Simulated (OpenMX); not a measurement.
Runs of OpenMX 3.8.5 on MoP. It takes space group P-6m2 (No. 187, hexagonal). Conventional cell: a = 3.223 Å, b = 3.223 Å, c = 3.191 Å, α = 90.00°, β = 90.00°, γ = 120.00°. Mo (site symmetry -6m2) is surrounded by 6 P at 2.45 Å. P (site symmetry -6m2) has 6 Mo at 2.45 Å as nearest neighbours. 

| task | cell | gap on the mesh (eV) | largest force (eV/Å) |
| --- | --- | --- | --- |
| single point | as given | none | (a) |
| single point | atom 1 moved by [-0.0355, 0.0, -0.0352] A | none | 0.79 |
| single point | atom 2 moved by [-0.0355, 0.0, -0.0352] A | none | 0.80 |
| single point | atom 2 moved by [0.0355, 0.0, 0.0352] A | none | 0.79 |
| single point | atom 1 moved by [0.0355, 0.0, 0.0352] A | none | 0.79 |

Alike in all rows: level PBE; potentials or basis OpenMX 2013 PBE set, Mo7.0-s3p2d1, P7.0-s2p2d1, grid cutoff 560 Ry; no spin polarisation; k mesh 7 × 7 × 7; smearing fermi-dirac 0.05 eV.

Problem. Estimate the missing entries.

Solution. (a) 0.01.

Caveats: the basis of atomic orbitals isn't converged, which shifts pressures, moduli and gaps.

A k mesh can miss the band edges, and the runs leave out spin-orbit coupling on Mo.

A gap of «none» marks a metal or a gap under the smearing width.

Time and hardware: 5 timed runs behind this (PBE single point; inputs of 2 atoms) needed 2.4 to 3.3 min of wall time each (median 2.5 min), on one thread of Intel Xeon Platinum 8488C (Sapphire Rapids). Launch command: `openmx MoP.dat -nt 1 > MoP.std`. The hosts were shared, so the times are rough.
